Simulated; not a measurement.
## Ca$_{2}$AsI: what symmetry allows forces and stress to be

```yaml
crystal:
  lattice:
    - [2.16132, 1.24784, 7.08146]
    - [-2.16132, 1.24784, 7.08146]
    - [0.00000, -2.49568, 7.08146]
  atoms:
    - { symbol: Ca, position: [0.23511, 0.23511, 0.23511] }
    - { symbol: Ca, position: [0.76489, 0.76489, 0.76489] }
    - { symbol: As, position: [0.50000, 0.50000, 0.50000] }
    - { symbol: I, position: [0.00000, 0.00000, 0.00000] }
```

Level of theory: DFT PBE, scalar-relativistic, plane waves, PAW.

Cutoff 420 eV; k points 9×9×9 on the computed 4-atom cell (Γ-centred); Gaussian smearing, width 0.02 eV; no spin polarisation.

This distorted cell has space group R-3m, with 12 operations.

Q: Without a calculation: in which directions can each atom feel a force?

A: A force must be left unchanged by every operation that keeps its atom in place, so it lies in the space that those operations leave fixed. Atoms that the group maps onto each other feel forces of one size.
```
atom site symmetry operations at the site equivalent to atom allowed force (Cartesian)
 Ca1             3m                       6                   1   along (0.00, 0.00, 1.00)
 Ca2             3m                       6                   1   along (0.00, 0.00, 1.00)
 As3            -3m                      12                   3                       none
  I4            -3m                      12                   4                       none
```

That leaves 1 independent force component of 12. A relaxation in this cell that keeps the symmetry moves the atoms in these directions alone.

Q: And the stress tensor?

A: It must be invariant under the point group, which leaves 2 independent components: yz, xz, xy vanish; xx = yy.

Q: Do the computed values obey this?

A: Yes. Forces (eV/Å):
```
Ca1  0.000  0.000 -0.351
Ca2  0.000  0.000  0.351
As3  0.000  0.000  0.000
I4   0.000  0.000  0.000
```

Stress (GPa, compression positive, xx yy zz yz xz xy): 2.68 2.68 3.47 0.00 0.00 0.00. The program imposes the same operations on density, forces and stress, so this confirms the analysis and is no independent test of the calculation.

Timing: the PBE single point behind this (4 atoms in its input) took 8 s of wall time on one thread (processor not recorded). The program was a development build.
